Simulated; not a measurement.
Geometry optimisation: input, command and trajectory.

```yaml
crystal:
  lattice:
    - [1.4190042638, 0.8192624937, 5.9572816522]
    - [-1.4190042638, 0.8192624937, 5.9572816522]
    - [0.0, -1.6385249874, 5.9572816522]
  atoms:
    - { symbol: Co, position: [0.5, 0.5, 0.5] }
    - { symbol: Pt, position: [0.0, 0.0, 0.0] }
    - { symbol: O, position: [0.8877632707, 0.8877632707, 0.8877632707] }
    - { symbol: O, position: [0.1122367293, 0.1122367293, 0.1122367293] }
basis:
  ecutwfc: 420
kpoints:
  mp_grid: { grid: [18, 18, 18] }
hamiltonian:
  xc: pbesol
scf:
  occupations: { method: gaussian, width: 0.1 }
output:
  forces: true
  stress: true
  eigenvalues: true
relax:
  adjacent_minimum: "off"
  f_tol: 0.01
  max_steps: 30
  cell: { stress_tol: 0.1, fix: [volume] }
```

```bash
dft run input.yaml --threads 1 --pin off --max-ram 2560MiB --backend cpu --events-out ev --progress --plain --runs-dir out
```

These are results of DFT PBEsol, scalar-relativistic, plane waves, PAW, not measurements.

The volume is held at 1.03 times that of the relaxed cell.

Of 4 frames 3 are shown, positions in Å and forces in eV/Å; the SCF threshold varies from step to step. Steps run on the plane waves of an earlier cell, with a Pulay correction in the pressure. The basis is chosen afresh for the last frame, the zero of the energies, and at times for earlier ones too; energy and pressure step there, also at an unchanged geometry. Spin polarisation was left out; whether the Co atoms would carry moments isn't shown by this run.

```xyz
4
Lattice="1.4190 0.8193 5.9573 -1.4190 0.8193 5.9573 0.0000 -1.6385 5.9573" Properties=species:S:1:pos:R:3:forces:R:3 pbc="T T T" step=1 free_energy_over_end_meV_per_atom=0.45 pressure_GPa=-7.61
Co    0.0000    0.0000    8.9359    0.0000    0.0000    0.0000
Pt    0.0000    0.0000    0.0000    0.0000    0.0000    0.0000
O     0.0000    0.0000   15.8660    0.0000    0.0000   -0.0490
O     0.0000    0.0000    2.0059    0.0000    0.0000    0.0490
4
Lattice="1.4214 0.8207 5.9368 -1.4214 0.8207 5.9368 0.0000 -1.6413 5.9368" Properties=species:S:1:pos:R:3:forces:R:3 pbc="T T T" step=2 free_energy_over_end_meV_per_atom=0.06 pressure_GPa=-7.30
Co    0.0000    0.0000    8.9053    0.0000    0.0000    0.0000
Pt    0.0000    0.0000    0.0000    0.0000    0.0000    0.0000
O     0.0000    0.0000   15.8085    0.0000    0.0000   -0.0284
O     0.0000    0.0000    2.0020    0.0000    0.0000    0.0284
4
Lattice="1.4223 0.8212 5.9293 -1.4223 0.8212 5.9293 0.0000 -1.6424 5.9293" Properties=species:S:1:pos:R:3:forces:R:3 pbc="T T T" step=4 free_energy_over_end_meV_per_atom=0.00 pressure_GPa=-7.17
Co    0.0000    0.0000    8.8940    0.0000    0.0000    0.0000
Pt    0.0000    0.0000    0.0000    0.0000    0.0000    0.0000
O     0.0000    0.0000   15.7868    0.0000    0.0000   -0.0054
O     0.0000    0.0000    2.0011    0.0000    0.0000    0.0054
```

It took 74 s on 1 thread of Intel(R) Xeon(R) 6975P-C (Granite Rapids) (shared host), peak memory 0.81 GiB.

Spin–orbit coupling is left out, which can shift energies with elements as heavy as these.